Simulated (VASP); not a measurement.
# MgSe (F-43m) in VASP: notebook

The runs below take MgSe through single point, with PBE.

Everything below comes from runs of VASP 6.6.1. Logs are shortened: lines on timing, memory, paths and dates and some standing lists are left out, and cuts for length are marked.

## Step 1: The crystal as given

The structure is cubic, space group F-43m (No. 216). Conventional cell: a = 5.938 Å, b = 5.938 Å, c = 5.938 Å, α = 90.00°, β = 90.00°, γ = 90.00°. Se (site symmetry -43m) is surrounded by 4 Mg at 2.57 Å. Mg (site symmetry -43m) is surrounded by 4 Se at 2.57 Å.

The cell comes from a database or a generator and needn't be the stable form of this composition.

## Step 2: Single point, PBE

Input file INCAR:

```
SYSTEM = MgSe
  PREC = Accurate
  ENCUT = 520
  EDIFF = 1E-6
  ISMEAR = 0
  SIGMA = 0.05
  LREAL = .False.
  LASPH = .True.
  NELM = 100
  ALGO = Normal
  ISIF = 2
  LWAVE = .False.
  LCHARG = .False.
  GGA = PE
  ADDGRID = .False.
```

Input file KPOINTS:

```
Automatic mesh
0
Gamma
  6 6 6
  0 0 0
```

Input file POSCAR:

```
MgSe
1.0
    0.0000000000      2.9689276942      2.9689276942
    2.9689276942      0.0000000000      2.9689276942
    2.9689276942      2.9689276942      0.0000000000
Se Mg
1 1
Direct
    0.7500000000      0.7500000000      0.7500000000
    0.0000000000      0.0000000000      0.0000000000
```

Potentials or basis: VASP PAW PBE potentials, release 64 (Se, Mg).

Launch:

```
$ cat potpaw_PBE.64/Se/POTCAR potpaw_PBE.64/Mg/POTCAR > POTCAR
$ mpirun -np 1 vasp_std > vasp.out
```

OUTCAR:

```text
SYSTEM = MgSe
   PREC = Accurate
   ENCUT = 520
   EDIFF = 1E-6
   ISMEAR = 0
   LREAL = .False.
   LASPH = .True.
   NELM = 100
   ISIF = 2
   GGA = PE

 Found     16 irreducible k-points:

 Following reciprocal coordinates:
            Coordinates               Weight
  0.000000  0.000000  0.000000      1.000000
  0.166667  0.000000  0.000000      8.000000
  0.333333  0.000000  0.000000      8.000000
  0.500000  0.000000  0.000000      4.000000
  0.166667  0.166667  0.000000      6.000000
  0.333333  0.166667  0.000000     24.000000
   k-points           NKPTS =     16   k-points in BZ     NKDIM =     16   number of bands    NBANDS=      8
   number of dos      NEDOS =    301   number of ions     NIONS =      2
   total plane-waves  NPLWV =  32768
   dimension x,y,z NGX =    32 NGY =   32 NGZ =   32
   dimension x,y,z NGXF=    64 NGYF=   64 NGZF=   64
   ions per type =               1   1
   NGX,Y,Z   is equivalent  to a cutoff of  12.67, 12.67, 12.67 a.u.
   NGXF,Y,Z  is equivalent  to a cutoff of  25.34, 25.34, 25.34 a.u.
 SYSTEM =  MgSe
   PREC   = accura    normal or accurate (medium, high low for compatibility)
   ISTART =      0    job   : 0-new  1-cont  2-samecut
   ICHARG =      2    charge: 1-file 2-atom 10-const
   ISPIN  =      1    spin polarized calculation?
   LNONCOLLINEAR =      F non collinear calculations
   LSORBIT =      F    spin-orbit coupling
   LASPH  =      T    aspherical Exc in radial PAW
   ENCUT  =  520.0 eV  38.22 Ry    6.18 a.u.   7.81  7.81  7.81*2*pi/ulx,y,z
   NELM   =    100;   NELMIN=  2; NELMDL= -5     # of ELM steps
   EDIFF  = 0.1E-05   stopping-criterion for ELM
   LREAL  =      F    real-space projection
   EDIFFG = 0.1E-04   stopping-criterion for IOM
   NSW    =      0    number of steps for IOM
   IBRION =     -1    ionic relax: 0-MD 1-quasi-New 2-CG
   NFREE  =      0    steps in history (QN), initial steepest desc. (CG)
   ISIF   =      2    stress and relaxation
   ISYM   =      2    0-nonsym 1-usesym 2-fastsym
   POTIM  = 0.5000    time-step for ionic-motion
   TEBEG  =    0.0;   TEEND  =   0.0 temperature during run
   PSTRESS=    0.0 pullay stress
   NELECT =       8.0000    total number of electrons
   NUPDOWN=      -1.0000    fix difference up-down
   EMIN   =  10.00;   EMAX   =-10.00  energy-range for DOS
   EFERMI =   0.00;   METHOD = LEGACY
   ISMEAR =     0;   SIGMA  =   0.05  broadening in eV -4-tet -1-fermi 0-gaus
   EFERMI_NEDOS =   21; number of points for ismear=-14 and -15
   IALGO  =     38    algorithm
   IMIX   =      4    mixing-type and parameters
     AMIX     =   0.40;   BMIX     =  1.00
     AMIX_MAG =   1.60;   BMIX_MAG =  1.00
  volume/ion in A,a.u.               =      26.17       176.60
  Fermi-wavevector in a.u.,A,eV,Ry     =   0.875310  1.654096 10.424342  0.766168
  Thomas-Fermi vector in A             =   1.994963
   LORBIT       =      0    0 simple, 1 ext, 2 COOP (PROOUT), +10 PAW based schemes
   GGA     = PE    functional components
   LHFCALC =     F    Hartree Fock is set to
   AEXX    =    0.0000 exact exchange contribution
   IVDW    =     0    specifies the selected vdW correction
   LEPSILON=     F    determine dielectric tensor
   LRPA    =     F    only Hartree local field effects (RPA)
 non-spin polarized calculation
 Gauss-broadening in eV      SIGMA  =   0.05
  energy-cutoff  :      520.00
  volume of cell :       52.34
 maximum number of plane-waves:      1420
   NGX = 15   NGY = 15   NGZ = 15

 number of electron       7.9999999 magnetization

 Free energy of the ion-electron system (eV)
  ---------------------------------------------------
  ext. energy  EPLUGINS =         0.00000000
  ---------------------------------------------------
  free energy    TOTEN  =        -7.51296748 eV

  energy without entropy =       -7.51296748  energy(sigma->0) =       -7.51296748

 E-fermi :   0.9667     XC(G=0):  -8.1993

 val. band max:        0.6967300917   @ k =   0.0000   0.0000   0.0000
 cond. band min:       3.3560858855   @ k =   0.0000   0.0000   0.0000
 fundamental gap:      2.6593557938
 Fermi energy:         0.9666543325

 k-point     1 :       0.0000    0.0000    0.0000
  band No.  band energies     occupation
      1     -10.9188      2.00000
      2       0.6967      2.00000
      3       0.6967      2.00000
      4       0.6967      2.00000
      5       3.3561      0.00000
      6       7.8219      0.00000
      7       7.8219      0.00000
      8       7.8219      0.00000

 k-point     2 :       0.1667    0.0000    0.0000
  band No.  band energies     occupation
      1     -10.7918      2.00000
      2      -0.4860      2.00000
      3       0.5950      2.00000
      4       0.5950      2.00000
      5       4.4373      0.00000
      6       7.6354      0.00000
      7       8.0778      0.00000
      8       8.0778      0.00000

 k-point     3 :       0.3333    0.0000    0.0000
  band No.  band energies     occupation
      1     -10.5121      2.00000
      2      -1.9380      2.00000
      3       0.4122      2.00000
      4       0.4122      2.00000
      5       4.9956      0.00000
      6       7.8895      0.00000
      7       7.8895      0.00000
      8       8.4102      0.00000

 k-point     4 :       0.5000    0.0000    0.0000
  band No.  band energies     occupation
      1     -10.3561      2.00000
      2      -2.5219      2.00000
      3       0.3293      2.00000
      4       0.3293      2.00000
      5       4.9349      0.00000
      6       7.6354      0.00000
      7       7.6354      0.00000
      8       8.8963      0.00000

 k-point     5 :       0.1667    0.1667    0.0000
  band No.  band energies     occupation
      1     -10.7497      2.00000
      2      -0.4757      2.00000
      3       0.3652      2.00000
      4       0.3652      2.00000
      5       4.8529      0.00000
      6       6.9109      0.00000
      7       8.5905      0.00000
      8       8.5905      0.00000

 k-point     6 :       0.3333    0.1667    0.0000
  band No.  band energies     occupation
      1     -10.5192      2.00000
      2      -1.5465      2.00000
      3       0.0639      2.00000
      4       0.1356      2.00000
      5       5.5413      0.00000
      6       6.8880      0.00000
      7       7.8333      0.00000
      8       8.8675      0.00000

 [... further k-points ...]

------------------------ aborting loop because EDIFF is reached ----------------------------------------

  FORCE on cell =-STRESS in cart. coord.  units (eV):
  Direction    XX          YY          ZZ          XY          YZ          ZX
  --------------------------------------------------------------------------------------
  -------------------------------------------------------------------------------------
  Total        0.4373115      0.4373115      0.4373115      0.0000000     -0.0000000     -0.0000000
  in kB       13.3866728     13.3866728     13.3866728      0.0000000     -0.0000000     -0.0000000
  external PRESSURE =      13.3866728 kB  Pullay stress =       0.0000000 kB

 VOLUME and BASIS-vectors are now :
 -----------------------------------------------------------------------------
  energy-cutoff  :      520.00
  volume of cell :       52.34
      direct lattice vectors                 reciprocal lattice vectors
     0.000000000  2.968927694  2.968927694    -0.168410972  0.168410972  0.168410972
     2.968927694  0.000000000  2.968927694     0.168410972 -0.168410972  0.168410972
     2.968927694  2.968927694  0.000000000     0.168410972  0.168410972 -0.168410972

 POSITION                                       TOTAL-FORCE (eV/Angst)
 -----------------------------------------------------------------------------------
      4.45339      4.45339      4.45339         0.000000      0.000000     -0.000000
      0.00000      0.00000      0.00000        -0.000000     -0.000000      0.000000
 -----------------------------------------------------------------------------------
    total drift:                                0.000000      0.000000      0.000000

  FREE ENERGIE OF THE ION-ELECTRON SYSTEM (eV)
  ---------------------------------------------------
  free  energy   TOTEN  =        -7.5129674785 eV

  energy  without entropy=       -7.5129674785  energy(sigma->0) =       -7.51296748
```

It took 4 s on 1 thread of Intel Xeon 6975P-C (Granite Rapids), shared host; peak memory 0.17 GiB.

The run converged, but some of its settings lie outside the range that counts as converged, so its numbers aren't taken as properties of the crystal.

Results:

| Quantity | Value |
| --- | --- |
| Free energy | -7.5130 eV |
| Pressure | 1.3 GPa |
| Band gap on the k mesh | 2.66 eV, direct |

## Step 3: Single point, PBE

INCAR is that of step 2.

KPOINTS is that of step 2.

Input file POSCAR:

```
MgSe
1.0
    0.0000000000      2.9689276942      2.9689276942
    2.9689276942      0.0000000000      2.9689276942
    2.9689276942      2.9689276942      0.0000000000
Se Mg
1 1
Direct
    0.7640400000      0.7256430000      0.7581020000
    0.0099630000     -0.0140250000     -0.0074410000
```

Potentials or basis: VASP PAW PBE potentials, release 64 (Se, Mg).

Launch:

```
$ cat potpaw_PBE.64/Se/POTCAR potpaw_PBE.64/Mg/POTCAR > POTCAR
$ mpirun -np 1 vasp_std > vasp.out
```

It took 13 s on 1 thread of Intel Xeon 6975P-C (Granite Rapids), shared host; peak memory 0.21 GiB.

These settings aren't checked as converged: the numbers below hold their error.

What came out:

* Free energy: -7.5031 eV
* Pressure: 1.4 GPa
* Largest force: 0.310 eV/Å
* Band gap on the k mesh: 2.57 eV, direct

## Step 4: Single point, PBE

Edit INCAR of step 3 so:

```diff
@@ -2,3 +2,3 @@
   PREC = Accurate
-  ENCUT = 520
+  ENCUT = 900
   EDIFF = 1E-6
```

Input file KPOINTS:

```
Automatic mesh
0
Gamma
  5 5 5
  0 0 0
```

Input file POSCAR:

```
MgSe
1.0
    0.0000000000      2.9689276942      2.9689276942
    2.9689276942      0.0000000000      2.9689276942
    2.9689276942      2.9689276942      0.0000000000
Se Mg
1 1
Direct
    0.7500000000      0.7500000000      0.7500000000
    0.0000000000      0.0000000000      0.0000000000
```

Launch:

```
$ cat potpaw_PBE.64/Se/POTCAR potpaw_PBE.64/Mg/POTCAR > POTCAR
$ mpirun -np 1 vasp_std > vasp.out
```

Run time: 7.6 s. Hardware: 1 thread of Intel Xeon 6975P-C (Granite Rapids), shared host; peak memory 0.25 GiB.

The run converged, but some of its settings lie outside the range that counts as converged, so its numbers aren't taken as properties of the crystal.

What came out:

```
Free energy            : -7.5098 eV
Pressure               : 1.4 GPa
Band gap on the k mesh : 2.66 eV, direct
```

## Step 5: The reference run

An earlier run on the cell as given: functional PBE; potentials or basis VASP PAW PBE potentials, release 64 (Se, Mg); cutoff 520 eV; k mesh 8 × 8 × 8; occupations fermi-dirac, width 0.05 eV; no spin polarisation.

* Pressure: 1.3 GPa
* Band gap on the k mesh: 2.66 eV, direct
